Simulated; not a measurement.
What a change of settings does to a run on CdS

The cell is COD entry 1011260, as deposited and not checked against the literature; nothing was relaxed. It is an old determination, and later ones may differ.

First run: DFT, PBE, all-electron LAPW, scalar-relativistic.

Command: `dft run input.yaml --threads 1 --pin off --max-ram 2048MiB --backend cpu --events-out ev --progress --plain --runs-dir out` The run took 73 s on 1 thread of AMD EPYC 7R43 64-Core Processor (Zen 3), with other jobs on the host, peak memory 0.57 GiB.

```yaml
crystal:
  lattice:
    - [0.0, 2.91, 2.91]
    - [2.91, 0.0, 2.91]
    - [2.91, 2.91, 0.0]
  atoms:
    - { symbol: Cd, position: [0.0, 0.0, 0.0] }
    - { symbol: S, position: [0.75, 0.75, 0.75] }
kpoints:
  mp_grid: { grid: [9, 9, 9] }
scf:
  occupations: { method: fermi_dirac, width: 0.03 }
hamiltonian:
  xc: pbe
  pseudopotentials:
    kind: all_electron
    lapw: { basis_error: 0.0005, muffin_tin_radii: { S: 0.907, Cd: 0.907 } }
output:
  forces: true
  stress: true
  eigenvalues: true
```

Result: converged; pressure 3.33 GPa; gap on the k mesh 1.16 eV (the mesh can miss the band edges); 7 SCF iterations.

The input is then changed:

```diff
@@ -8,7 +8,8 @@
     - { symbol: S, position: [0.75, 0.75, 0.75] }
 kpoints:
-  mp_grid: { grid: [9, 9, 9] }
+  mp_grid: { grid: [4, 4, 4] }
 scf:
   occupations: { method: fermi_dirac, width: 0.03 }
+  n_extra_bands: 4
 hamiltonian:
   xc: pbe
```

Predict the outcome of the changed run.

It converged; energy at zero smearing +16.8 meV/atom from the first run; pressure 3.49 GPa; gap on the k mesh 1.15 eV; 7 SCF iterations.

The results part of its log:

```
SCF 1 converged in 7 iterations: F = -163099.368210 eV  dr2 = 8.20e-9
SCF converged after 7 iterations
Free energy (F): -163099.368210 eV
Harris-Foulkes:  -163099.368210 eV  (|F-HF|=1.16e-8)
Internal energy: -163099.368210 eV  (E = F + TS)
E sigma→0 (E₀):  -163099.368210 eV
Fermi energy:    8.462009 eV
--- Per-component energies (eV) ---
  E_band       = -10504.132290
  E_kinetic    = 170389.953042
  E_xc         = -4908.479823
  E_electrostatic = -328580.841430  (all electrons and nuclei)
  E_smearing   = -0.000000  (= −TS)
  E_closure    = 0.000000  (closes the sum)
  E_atoms      = -163093.279048  (free atoms, spherical and without spin; not in F)
  Σ components = -163099.368210   (vs F -163099.368210, Δ=0.00e0)
  Basis errors (estimates in eV, not in F): energy 1.4e-4 per atom: plane waves 1.2e-4 (7.9e-5 summed), levels above the bands 7.9e-114, relativity 7.7e-8, radial functions 2.1e-5, core shells 7.0e-11; eigenvalues (radial functions only) 7.9e-6; not estimated: angular momenta, meshes, grids; target (lapw.basis_error) 5.0e-4; muffin-tin radii S 0.907 Å, Cd 0.907 Å
--- Forces (eV/Å), atoms counted from 1 ---
  atom   1  Cd     0.00000000    -0.00000000    -0.00000000
  atom   2  S     -0.00000000     0.00000000    -0.00000000
  max |Σ_I F_I| component: 5.55e-17 eV/Å
--- Stress (GPa, compression-positive) ---
        3.493088      -0.000000      -0.000000
       -0.000000       3.493088       0.000000
       -0.000000       0.000000       3.493088
  P = ⅓ Tr σ = 3.4931 GPa (34.931 kbar)
--- Band table (eV; the first three rows and the last of 8) ---
  k-point 0: bands = ["-721.0003", "-588.2926", "-588.2926", "-588.2926", "-380.8470", "-380.8470", "-380.8449", "-380.8449", "-380.8449", "-196.5858", "-141.3589", "-141.3589", "-141.3589", "-93.4696", "-54.5408", "-54.5408", "-54.5408", "-4.5324", "0.1023", "0.1023", "0.1023", "0.5888", "0.5888", "7.8711", "7.8711", "7.8711", "9.0200", "14.3840", "14.3840", "14.3840"]
  k-point 1: bands = ["-721.0003", "-588.2926", "-588.2926", "-588.2926", "-380.8470", "-380.8470", "-380.8449", "-380.8449", "-380.8449", "-196.5858", "-141.3589", "-141.3589", "-141.3589", "-93.4695", "-54.5411", "-54.5408", "-54.5408", "-4.3149", "0.1746", "0.1746", "0.3511", "0.5932", "0.5932", "5.3602", "7.4692", "7.4692", "10.6557", "14.1432", "14.8906", "14.8906"]
  k-point 2: bands = ["-721.0003", "-588.2926", "-588.2926", "-588.2926", "-380.8470", "-380.8470", "-380.8449", "-380.8449", "-380.8449", "-196.5858", "-141.3589", "-141.3589", "-141.3589", "-93.4695", "-54.5414", "-54.5409", "-54.5409", "-4.0975", "0.2244", "0.2244", "0.6275", "0.6275", "0.9769", "3.4269", "7.1096", "7.1096", "10.8828", "14.8533", "14.8533", "15.3456"]
  k-point 7: bands = ["-721.0003", "-588.2926", "-588.2926", "-588.2926", "-380.8470", "-380.8470", "-380.8449", "-380.8449", "-380.8449", "-196.5858", "-141.3589", "-141.3589", "-141.3589", "-93.4695", "-54.5413", "-54.5412", "-54.5410", "-3.9651", "0.3369", "0.3589", "0.5494", "0.5960", "1.2330", "3.9354", "5.5752", "5.6592", "13.2891", "13.3157", "15.0958", "15.8965"]
```
